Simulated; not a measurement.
## SnPt: the effect of functional

The system is SnPt.

```
Pt Sn
1.0
     4.10140    0.00000    0.00000
    -2.05070    3.55192    0.00000
     0.00000    0.00000    5.44050
Pt Sn
2 2
Direct
  0.00000 0.00000 0.50000
  0.00000 0.00000 0.00000
  0.66667 0.33333 0.75000
  0.33333 0.66667 0.25000
```

Alike in all runs:

| Quantity | Value |
| --- | --- |
| Program | unnamed code |
| Task | band structure |
| Potentials or basis | all-electron LAPW, scalar-relativistic |
| Cutoff | 262 eV (chosen from the basis error) |
| Basis error allowed | 0.002 eV/atom |
| k mesh | 8 × 8 × 5 |
| Occupations | fermi-dirac, width 0.05 eV |
| Spin | no spin polarisation |

```csv
functional,pressure (GPa)
PBEsol,1.6
LDA,?
r2SCAN,3.7
```

**Question.** What does the run with functional LDA give?

**Answer.** Pressure -1.7 GPa.

Cost: 3 timed runs behind this (inputs of 4 atoms) needed 31 to 35 s of wall time each, on 2 threads of Arm Neoverse V2. The hosts were shared, and the program was a development build.
